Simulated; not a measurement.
# InPt$_{3}$: sound and stiffness along [100], [110] and [111]

The calculation used DFT PBEsol, scalar-relativistic, plane waves, PAW. Cutoff 420 eV, 10×10×10 k-points (Γ-centred), Fermi-Dirac smearing of 0.15 eV. No spin polarisation.

Relaxed structure:
Space group Pm-3m (No. 221). a = 3.995 Å, b = 3.995 Å, c = 3.995 Å, α = 90.00°, β = 90.00°, γ = 90.00°
```tsv
atom	site	symmetry	x	y	z
In	1a	m-3m	0.0000	0.0000	0.0000
Pt	3c	4/mm.m	0.5000	0.5000	0.0000
```

In a metal, frequencies and elastic constants depend on the k mesh and the smearing, soft modes and shear constants most. Spin–orbit coupling is left out, which can shift energies with elements as heavy as these.

With ions relaxed, on the cubic axes: C11 = 297.9, C12 = 190.2, C44 = 97.2 GPa. The density is 18.233 g/cm³.

Task: Is the crystal stable against strain, and how anisotropic is it?

Result: Born's conditions hold: C11 + 2C12 = 678.2, C11 − C12 = 107.7 and C44 = 97.2 GPa are all positive. B = (C11 + 2C12)/3 = 226.1 GPa. The two shear moduli are C44 and C′ = (C11 − C12)/2 = 53.8 GPa, so Zener's ratio is A = C44/C′ = 1.81: the tetragonal shear C′ is the soft one, as in many fcc and bcc metals and zincblende crystals. The Cauchy pressure C12 − C44 is 93.0 GPa; it would vanish for pair forces between atoms on inversion centres at zero pressure, and a positive value is usual with metallic or many-body binding, and where atoms off inversion centres relax under shear, which lowers C44.

Task: Give the sound speeds along the three symmetry directions.

Result: The Christoffel equation gives ρv² for each branch:
| direction | branch | ρv² | GPa | v (m/s) |
| --- | --- | --- | --- | --- |
| [100] | L | C11 | 297.9 | 4042 |
| [100] | T (×2) | C44 | 97.2 | 2309 |
| [110] | L | (C11 + C12 + 2C44)/2 | 341.2 | 4326 |
| [110] | T, u ∥ [001] | C44 | 97.2 | 2309 |
| [110] | T, u ∥ [1-10] | (C11 − C12)/2 | 53.8 | 1718 |
| [111] | L | (C11 + 2C12 + 4C44)/3 | 355.6 | 4417 |
| [111] | T (×2) | (C11 − C12 + C44)/3 | 68.3 | 1935 |

Task: How does Young's modulus depend on direction?

Result: Inverting gives S11 = 6.684, S12 = -2.605, S44 = 10.291 TPa⁻¹. Along a unit vector (l, m, n), 1/E = S11 − 2(S11 − S12 − S44/2)(l²m² + m²n² + n²l²), where the last bracket is 0, 1/4 and 1/3 for [100], [110] and [111]: E = 150, 217 and 255 GPa. With A > 1 the body diagonal is stiffest. For a film on (001), the biaxial modulus is C11 + C12 − 2C12²/C11 = 245 GPa and the normal strain is −2C12/C11 = -1.28 times the in-plane one.

Wall-clock times: PBEsol elastic-constant run (4 atoms), 1.7 min; PBEsol phonon run, 4.3 min. They ran on one thread of Arm Neoverse V1. Launch command: `dft run input.yaml --threads 1 --pin off --max-ram 3072MiB --backend cpu --events-out ev --progress --plain --runs-dir out`. This isn't a like-for-like benchmark. The hosts were shared, so the times are rough. The program was a development build.
